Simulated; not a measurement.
# GaSn$_{3}$: pressure against volume

GaSn$_{3}$, Fm-3m, a = 7.449 Å. The structure is a Materials Project entry; whether it is the stable form wasn't checked. The program: PBE, PAW, 420 eV, Γ-centred 10×10×10 mesh on 4 atoms, Gaussian smearing 0.10 eV; no spin polarisation. Symmetry fixes shape and atoms, so the cell is only scaled; pressure is positive in compression.

| V (Å³/atom) | P (GPa) |
| --- | --- |
| 22.736 | ? |
| 23.511 | 5.57 |
| 24.286 | 3.40 |
| 25.062 | 1.56 |
| 25.837 | -0.01 |
| 26.612 | -1.32 |
| 27.387 | -2.41 |
| 28.420 | -3.56 |

Q: Take V0 = 25.837 Å³/atom, count pressures from its P0 = -0.01 GPa, fit the third-order Birch–Murnaghan form to the other rows, and predict the missing pressure.

A: With the Eulerian strain f = ½[(V0/V)^(2/3) − 1] and y = (P − P0)/[3f(1 + 2f)^(5/2)], the form is the line y = B0 + 1.5 B0 (B0′ − 4) f. Rows (f, y): 0.03246, 49.0; 0.02107, 48.7; 0.01026, 48.5; -0.00976, 47.0; -0.01905, 46.3; -0.03077, 45.1. Means f = 0.0007017, y = 47.433; Σ(Δf)² = 0.003005, ΣΔfΔy = 0.1861; the slope is their ratio. y = 47.39 + 61.93 f GPa, so B0 = 47.4 GPa and B0′ = 4 + 2 × (61.93)/(3 × 47.39) = 4.87. At V = 22.736, f = 0.04449, y = 50.15 and P = 8.27 GPa. The run gave 8.15 GPa, so the fit is 0.12 GPa too high, 1 % of the span of the series, against an rms of 0.03 GPa on the fitted rows. The row lies outside the fitted range. A fourth-order term fitted to the same rows gives P = 8.09 GPa at this row's volume (the line 8.27, the run 8.15), which recovers part of the miss.

Wall time of the runs with 4 atoms in the input, where recorded: PBE single point (7 runs), 12 to 22 s each; PBE cell relaxation, 54 s. They ran on one thread of Arm Neoverse V1. Launch command: `dft run input.yaml --threads 1 --pin off --max-ram 2560MiB --backend cpu --events-out ev --progress --plain --runs-dir out`. The times give a sense of scale, and aren't a controlled comparison. The hosts were shared with other jobs. The program was a development build.
